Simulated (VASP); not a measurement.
# GaP (P6_3mc) in VASP: notebook, part 3 of 3

VASP 6.6.1. Earlier steps stand in the parts before.

**4. Band structure, PBE**

Input file INCAR:

```
PREC     = Accurate       # precision mode
ENCUT    = 520            # plane-wave cutoff, eV
EDIFF    = 1E-7           # SCF threshold, eV
ISMEAR   = -1             # smearing method
SIGMA    = 0.05           # smearing width, eV
LREAL    = F              # projectors in reciprocal space
LASPH    = T              # aspherical terms in the spheres
NELM     = 100            # most SCF steps
ALGO     = Normal         # electronic algorithm
ISIF     = 2              # what is computed and relaxed
LWAVE    = F              # write WAVECAR
LCHARG   = F              # write CHGCAR
GGA      = PE             # functional
NBANDS   = 26             # bands
```

Input file KPOINTS:

```
Automatic mesh
0
Gamma
  8 8 4
```

Input file POSCAR:

```
GaP
1.0
    3.8417188846      0.0000000000      0.0000000000
   -1.9208594423      3.3270261483      0.0000000000
    0.0000000000      0.0000000000      6.3329327300
Ga P
2 2
Direct
    0.3333333333      0.6666666667      0.0000544900
    0.6666666667      0.3333333333      0.5000544900
    0.3333333333      0.6666666667      0.3739455100
    0.6666666667      0.3333333333      0.8739455100
```

Input file KPOINTS_OPT:

```
path GMKGALHA,LM,KH
15
line-mode
reciprocal
 0.0000000000  0.0000000000  0.0000000000  G
 0.5000000000  0.0000000000  0.0000000000  M

 0.5000000000  0.0000000000  0.0000000000  M
 0.3333333333  0.3333333333  0.0000000000  K

 0.3333333333  0.3333333333  0.0000000000  K
 0.0000000000  0.0000000000  0.0000000000  G

 0.0000000000  0.0000000000  0.0000000000  G
 0.0000000000  0.0000000000  0.5000000000  A

 0.0000000000  0.0000000000  0.5000000000  A
 0.5000000000  0.0000000000  0.5000000000  L

 0.5000000000  0.0000000000  0.5000000000  L
 0.3333333333  0.3333333333  0.5000000000  H

 0.3333333333  0.3333333333  0.5000000000  H
 0.0000000000  0.0000000000  0.5000000000  A

 0.5000000000  0.0000000000  0.5000000000  L
 0.5000000000  0.0000000000  0.0000000000  M

 0.3333333333  0.3333333333  0.0000000000  K
 0.3333333333  0.3333333333  0.5000000000  H
```

Potentials or basis: VASP PAW PBE potentials, release 64 (Ga_d, P).

On the command line:

```sh
> cat potpaw_PBE.64/Ga_d/POTCAR potpaw_PBE.64/P/POTCAR > POTCAR
> mpirun -np 1 vasp_std > vasp.out
```

OUTCAR:

```text
PREC = Accurate
   ENCUT = 520
   EDIFF = 1E-7
   ISMEAR = -1
   LREAL = F
   LASPH = T
   NELM = 100
   ISIF = 2
   GGA = PE

 ion  position               nearest neighbor table
   1  0.333  0.667  0.000-   4 2.36   4 2.36   4 2.36   3 2.37
   2  0.667  0.333  0.500-   3 2.36   3 2.36   3 2.36   4 2.37
   3  0.333  0.667  0.374-   2 2.36   2 2.36   2 2.36   1 2.37
   4  0.667  0.333  0.874-   1 2.36   1 2.36   1 2.36   2 2.37

  LATTYP: Found a hexagonal cell.
 ALAT       =     3.8417188846
 C/A-ratio  =     1.6484633364

  Lattice vectors:

 A1 = (   3.8417188846,   0.0000000000,   0.0000000000)
 A2 = (  -1.9208594423,   3.3270261483,   0.0000000000)
 A3 = (   0.0000000000,   0.0000000000,   6.3329327300)

Analysis of symmetry for initial positions (statically):
=====================================================================
 Subroutine PRICEL returns:
 Original cell was already a primitive cell.

 Routine SETGRP: Setting up the symmetry group for a
 hexagonal supercell.

 Subroutine GETGRP returns: Found 12 space group operations
 (whereof  6 operations were pure point group operations)
 out of a pool of 24 trial point group operations.

The static configuration has the point symmetry C_3v.
 The point group associated with its full space group is C_6v.

Analysis of symmetry for dynamics (positions and initial velocities):
=====================================================================
 Subroutine PRICEL returns:
 Original cell was already a primitive cell.

 Routine SETGRP: Setting up the symmetry group for a
 hexagonal supercell.

 Subroutine GETGRP returns: Found 12 space group operations
 (whereof  6 operations were pure point group operations)
 out of a pool of 24 trial point group operations.
[... 125 lines left out ...]
   EFERMI =   0.00;   METHOD = LEGACY
   ISMEAR =    -1;   SIGMA  =   0.05  broadening in eV -4-tet -1-fermi 0-gaus
   EFERMI_NEDOS =   21; number of points for ismear=-14 and -15
   IALGO  =     38    algorithm
   IMIX   =      4    mixing-type and parameters
     AMIX     =   0.40;   BMIX     =  1.00
     AMIX_MAG =   1.60;   BMIX_MAG =  1.00
  volume/ion in A,a.u.               =      20.24       136.56
  Fermi-wavevector in a.u.,A,eV,Ry     =   1.249626  2.361451 21.246389  1.561566
  Thomas-Fermi vector in A             =   2.383658
   LORBIT       =      0    0 simple, 1 ext, 2 COOP (PROOUT), +10 PAW based schemes
   GGA     = PE    functional components
   LHFCALC =     F    Hartree Fock is set to
   AEXX    =    0.0000 exact exchange contribution
   IVDW    =     0    specifies the selected vdW correction
   LEPSILON=     F    determine dielectric tensor
   LRPA    =     F    only Hartree local field effects (RPA)
 non-spin polarized calculation
  energy-cutoff  :      520.00
  volume of cell :       80.94
 maximum number of plane-waves:      2200
 NGX is ok and might be reduce to    30
   NGX = 15   NGY = 15   NGZ = 23

 number of electron      35.9999989 magnetization

 Free energy of the ion-electron system (eV)
  ---------------------------------------------------
  ext. energy  EPLUGINS =         0.00000000
  ---------------------------------------------------
  free energy    TOTEN  =       -18.19751784 eV

  energy without entropy =      -18.19751782  energy(sigma->0) =      -18.19751783

 E-fermi :   5.4477     XC(G=0):  -9.8291

 val. band max:        4.7537437485   @ k =   0.0000   0.0000   0.0000
 cond. band min:       6.1198906088   @ k =   0.0000   0.0000   0.0000
 fundamental gap:      1.3661468603
 Fermi energy:         5.4476988933

 k-point     1 :       0.0000    0.0000    0.0000
  band No.  band energies     occupation
      1      -9.9834      2.00000
      2      -9.9012      2.00000
      3      -9.8965      2.00000
      4      -9.8965      2.00000
      5      -9.8821      2.00000
      6      -9.8821      2.00000
[... 859 lines left out ...]
     25      12.7912      0.00000
     26      12.7912      0.00000

------------------------ aborting loop because EDIFF is reached ----------------------------------------

  FORCE on cell =-STRESS in cart. coord.  units (eV):
  Direction    XX          YY          ZZ          XY          YZ          ZX
  --------------------------------------------------------------------------------------
  -------------------------------------------------------------------------------------
  Total        1.2537479      1.2537479      1.2376824      0.0000000     -0.0000000      0.0000000
  in kB       24.8161347     24.8161347     24.4981403      0.0000000     -0.0000000      0.0000000
  external PRESSURE =      24.7101366 kB  Pullay stress =       0.0000000 kB

 VOLUME and BASIS-vectors are now :
 -----------------------------------------------------------------------------
  energy-cutoff  :      520.00
  volume of cell :       80.94
      direct lattice vectors                 reciprocal lattice vectors
     3.841718885  0.000000000  0.000000000     0.260300150  0.150284361  0.000000000
    -1.920859442  3.327026148  0.000000000     0.000000000  0.300568723  0.000000000
     0.000000000  0.000000000  6.332932730     0.000000000  0.000000000  0.157904725

 POSITION                                       TOTAL-FORCE (eV/Angst)
 -----------------------------------------------------------------------------------
     -0.00000      2.21802      0.00035        -0.000000      0.000000      0.002326
      1.92086      1.10901      3.16681        -0.000000     -0.000000      0.002326
     -0.00000      2.21802      2.36817         0.000000     -0.000000     -0.002326
      1.92086      1.10901      5.53464         0.000000     -0.000000     -0.002326
 -----------------------------------------------------------------------------------
    total drift:                               -0.000000     -0.000000     -0.000473

  FREE ENERGIE OF THE ION-ELECTRON SYSTEM (eV)
  ---------------------------------------------------
  free  energy   TOTEN  =       -18.1975178422 eV

  energy  without entropy=      -18.1975178179  energy(sigma->0) =      -18.19751783
```

OSZICAR:

```text
N       E                     dE             d eps       ncg     rms          rms(c)
DAV:   1     0.245752139158E+03    0.24575E+03   -0.17161E+04  1580   0.206E+03
DAV:   2     0.104954144497E+02   -0.23526E+03   -0.22653E+03  1664   0.445E+02
DAV:   3    -0.178050602044E+02   -0.28300E+02   -0.27981E+02  2000   0.125E+02
DAV:   4    -0.187181642962E+02   -0.91310E+00   -0.91021E+00  1800   0.227E+01
DAV:   5    -0.187436844265E+02   -0.25520E-01   -0.25495E-01  2146   0.351E+00    0.604E+00
DAV:   6    -0.182467667611E+02    0.49692E+00   -0.87564E-01  2194   0.130E+01    0.369E+00
DAV:   7    -0.181965863707E+02    0.50180E-01   -0.39761E-01  1820   0.320E+00    0.154E+00
DAV:   8    -0.181980335271E+02   -0.14472E-02   -0.72258E-02  1944   0.341E+00    0.181E-01
DAV:   9    -0.181971374656E+02    0.89606E-03   -0.11070E-02  1970   0.188E+00    0.640E-02
DAV:  10    -0.181973657125E+02   -0.22825E-03   -0.13486E-03  1908   0.317E-01    0.383E-02
[... 42 further cycles ...]
DAV:   9    -0.613343319289E+04   -0.58079E-07     1428
       N       E                     dE             ncg
DAV:   1     0.182433436752E+05   -0.18410E+05      796
DAV:   2     0.147954055627E+05   -0.34479E+04      836
DAV:   3     0.143970528401E+05   -0.39835E+03      950
DAV:   4     0.143849772252E+05   -0.12076E+02     1010
DAV:   5     0.143846814843E+05   -0.29574E+00     1032
DAV:   6     0.143846641106E+05   -0.17374E-01     1180
DAV:   7     0.143846639569E+05   -0.15371E-03     1016
DAV:   8     0.143846639532E+05   -0.37076E-05     1142
DAV:   9     0.143846639531E+05   -0.24873E-07      776
```

stdout:

```text
POSCAR found type information on POSCAR GaP
 POSCAR found :  2 types and       4 ions
 scaLAPACK will be used
 LDA part: xc-table for (Slater+PW92), standard interpolation
 POSCAR, INCAR and KPOINTS ok, starting setup
 FFT: planning ... GRIDC
 FFT: planning ... GRID_SOFT
 FFT: planning ... GRID
 WAVECAR not read
 entering main loop
 Start KPOINTS_OPT (optional k-point list driver)
k-point batch [1-30\135]
k-point batch [31-60\135]
k-point batch [61-90\135]
k-point batch [91-120\135]
k-point batch [121-135\135]
```

Wall time 4.8 min (1 thread of Intel Xeon Platinum 8375C at 2.90GHz (Ice Lake), shared host); peak memory 0.24 GiB.

What came out:

```yaml
Free_energy: -18.1975 eV
Pressure: 2.5 GPa
Band_gap_on_the_k_mesh: 1.37 eV, direct
Band_gap_along_the_path: 1.37 eV, direct
```

Forces in eV/Å, atoms in the order of the input:
```
Ga   0.000  0.000  0.002
Ga   0.000  0.000  0.002
P    0.000  0.000 -0.002
P    0.000  0.000 -0.002
```

Levels at the corners of the path, in eV from the valence-band top:
```tsv
point	band 14	band 15	band 16	band 17	band 18	band 19	band 20	band 21	band 22	band 23
Γ	-1.24	-1.24	-0.18	0.00	0.00	1.37	1.84	3.65	3.65	4.03
M	-5.67	-4.20	-2.75	-2.47	-1.21	1.52	2.87	3.80	4.63	5.86
M	-5.67	-4.20	-2.75	-2.47	-1.21	1.52	2.87	3.80	4.63	5.86
K	-6.13	-4.68	-3.12	-3.12	-2.87	2.22	4.98	4.98	6.84	6.91
K	-6.13	-4.68	-3.12	-3.12	-2.87	2.22	4.98	4.98	6.84	6.91
Γ	-1.24	-1.24	-0.18	0.00	0.00	1.37	1.84	3.65	3.65	4.03
Γ	-1.24	-1.24	-0.18	0.00	0.00	1.37	1.84	3.65	3.65	4.03
A	-4.02	-0.70	-0.70	-0.70	-0.70	2.14	2.14	4.42	4.42	4.42
A	-4.02	-0.70	-0.70	-0.70	-0.70	2.14	2.14	4.42	4.42	4.42
L	-6.71	-2.18	-2.18	-2.11	-2.11	1.69	1.69	3.04	3.04	6.94
L	-6.71	-2.18	-2.18	-2.11	-2.11	1.69	1.69	3.04	3.04	6.94
H	-6.69	-3.96	-3.96	-1.74	-1.74	2.47	2.47	4.82	4.82	6.36
H	-6.69	-3.96	-3.96	-1.74	-1.74	2.47	2.47	4.82	4.82	6.36
A	-4.02	-0.70	-0.70	-0.70	-0.70	2.14	2.14	4.42	4.42	4.42
L	-6.71	-2.18	-2.18	-2.11	-2.11	1.69	1.69	3.04	3.04	6.94
M	-5.67	-4.20	-2.75	-2.47	-1.21	1.52	2.87	3.80	4.63	5.86
K	-6.13	-4.68	-3.12	-3.12	-2.87	2.22	4.98	4.98	6.84	6.91
H	-6.69	-3.96	-3.96	-1.74	-1.74	2.47	2.47	4.82	4.82	6.36
```

**5. Band structure, PBE**

POSCAR is that of step 4.

Input file INCAR.step1:

```
SYSTEM = GaP
PREC = Accurate ; ENCUT = 900
EDIFF = 1E-6 ; ISMEAR = -1
SIGMA = 0.05 ; LREAL = .FALSE.
LASPH = .TRUE. ; NELM = 80
ALGO = Fast ; ISIF = 2
LWAVE = .FALSE. ; LCHARG = .TRUE.
GGA = PE
```

Input file KPOINTS.step1:

```
Automatic mesh
0
G
  8 8 4
  0 0 0
```

Input file INCAR.step2:

```
SYSTEM = GaP
PREC = Accurate ; ENCUT = 900
EDIFF = 1E-6 ; ISMEAR = 0
SIGMA = 0.05 ; LREAL = .FALSE.
LASPH = .TRUE. ; NELM = 80
ALGO = Fast ; ISIF = 2
LWAVE = .FALSE. ; LCHARG = .FALSE.
GGA = PE ; ICHARG = 11
```

Input file KPOINTS.step2:

```
path GMKGALHA,LM,KH
20
line-mode
reciprocal
 0.0000000000  0.0000000000  0.0000000000  G
 0.5000000000  0.0000000000  0.0000000000  M

 0.5000000000  0.0000000000  0.0000000000  M
 0.3333333333  0.3333333333  0.0000000000  K

 0.3333333333  0.3333333333  0.0000000000  K
 0.0000000000  0.0000000000  0.0000000000  G

 0.0000000000  0.0000000000  0.0000000000  G
 0.0000000000  0.0000000000  0.5000000000  A

 0.0000000000  0.0000000000  0.5000000000  A
 0.5000000000  0.0000000000  0.5000000000  L

 0.5000000000  0.0000000000  0.5000000000  L
 0.3333333333  0.3333333333  0.5000000000  H

 0.3333333333  0.3333333333  0.5000000000  H
 0.0000000000  0.0000000000  0.5000000000  A

 0.5000000000  0.0000000000  0.5000000000  L
 0.5000000000  0.0000000000  0.0000000000  M

 0.3333333333  0.3333333333  0.0000000000  K
 0.3333333333  0.3333333333  0.5000000000  H
```

Potentials or basis: VASP PAW PBE potentials, release 64 (Ga_h, P_h).

On the command line:

```sh
> cat potpaw_PBE.64/Ga_h/POTCAR potpaw_PBE.64/P_h/POTCAR > POTCAR
> cp INCAR.step1 INCAR
> cp KPOINTS.step1 KPOINTS
> mpirun -np 1 vasp_std > vasp.out
> cp INCAR.step2 INCAR
> cp KPOINTS.step2 KPOINTS
> mpirun -np 1 vasp_std > vasp.out
```

Run time: 12 min. Hardware: 1 thread of Intel Xeon Platinum 8488C (Sapphire Rapids), shared host; peak memory 0.75 GiB.

It converged, with:

- Band gap on the k mesh: 1.37 eV, direct
- Band gap along the path: 1.37 eV, direct

Levels at the corners of the path, in eV from the valence-band top:
| point | band 15 | band 16 | band 17 | band 18 | band 19 | band 20 | band 21 | band 22 |
| --- | --- | --- | --- | --- | --- | --- | --- | --- |
| Γ | -1.24 | -0.18 | 0.00 | 0.00 | 1.37 | 1.84 | 3.65 | 3.66 |
| M | -4.20 | -2.75 | -2.47 | -1.21 | 1.53 | 2.87 | 3.80 | 4.63 |
| M | -4.20 | -2.75 | -2.47 | -1.21 | 1.53 | 2.87 | 3.80 | 4.63 |
| K | -4.69 | -3.13 | -3.13 | -2.88 | 2.22 | 4.98 | 4.98 | 6.87 |
| K | -4.69 | -3.13 | -3.13 | -2.88 | 2.22 | 4.98 | 4.98 | 6.84 |
| Γ | -1.24 | -0.18 | 0.00 | 0.00 | 1.37 | 1.84 | 3.65 | 3.66 |
| Γ | -1.24 | -0.18 | 0.00 | 0.00 | 1.37 | 1.84 | 3.65 | 3.65 |
| A | -0.70 | -0.70 | -0.70 | -0.70 | 2.14 | 2.14 | 4.42 | 4.42 |
| A | -0.70 | -0.70 | -0.70 | -0.70 | 2.14 | 2.14 | 4.42 | 4.42 |
| L | -2.18 | -2.18 | -2.11 | -2.11 | 1.69 | 1.69 | 3.04 | 3.04 |
| L | -2.18 | -2.18 | -2.11 | -2.11 | 1.69 | 1.69 | 3.04 | 3.04 |
| H | -3.96 | -3.96 | -1.75 | -1.75 | 2.48 | 2.48 | 4.81 | 4.81 |
| H | -3.96 | -3.96 | -1.75 | -1.75 | 2.48 | 2.48 | 4.81 | 4.81 |
| A | -0.70 | -0.70 | -0.70 | -0.70 | 2.14 | 2.14 | 4.42 | 4.42 |
| L | -2.18 | -2.18 | -2.11 | -2.11 | 1.69 | 1.69 | 3.04 | 3.04 |
| M | -4.20 | -2.75 | -2.47 | -1.21 | 1.53 | 2.87 | 3.80 | 4.63 |
| K | -4.69 | -3.13 | -3.13 | -2.88 | 2.22 | 4.98 | 4.98 | 6.88 |
| H | -3.96 | -3.96 | -1.75 | -1.75 | 2.48 | 2.48 | 4.81 | 4.81 |

Caveat: the log is that of the step along the path at fixed density, whose energy, stress, charges and moments have no meaning. PBE gaps usually lie below the measured ones, often by a third to a half.

**6. For comparison**

An earlier run on the cell as given: functional PBEsol; potentials or basis VASP PAW PBE potentials, release 64 (Ga_d, P); cutoff 520 eV; k mesh 8 × 8 × 4; occupations fermi-dirac, width 0.05 eV; no spin polarisation.

- Pressure: -0.7 GPa
- Band gap on the k mesh: 1.28 eV, direct

**7. The runs side by side**

| task | level | potentials or basis | spin | k mesh | cutoff (eV) | ladder | gap on the mesh (eV) | pressure (GPa) |
| --- | --- | --- | --- | --- | --- | --- | --- | --- |
| band structure | PBEsol | VASP PAW PBE potentials, release 64 (Ga_d, P) | off | 8 × 8 × 4 | 520 | - | 1.28 | - |
| band structure | PBEsol | VASP PAW PBE potentials, release 64 (Ga_d, P) | SOC, no magnetisation | 6 × 6 × 3 | 520 | - | - | - |
| band structure | PBE | VASP PAW PBE potentials, release 64 (Ga_d, P) | off | 8 × 8 × 4 | 520 | - | 1.37 | 2.5 |
| band structure | PBE | VASP PAW PBE potentials, release 64 (Ga_h, P_h) | off | 8 × 8 × 4 | 900 | - | 1.37 | - |
| single point | PBEsol | VASP PAW PBE potentials, release 64 (Ga_d, P) | off | 8 × 8 × 4 | 520 | free | 1.28 | -0.7 |

Alike in all rows: cell as given; smearing fermi-dirac 0.05 eV.

Caveats: the PAW data sets were made with another functional, which shifts forces and pressure a little (some runs).

Total energies depend on the potentials used, so only differences within one code and one set of settings carry meaning.
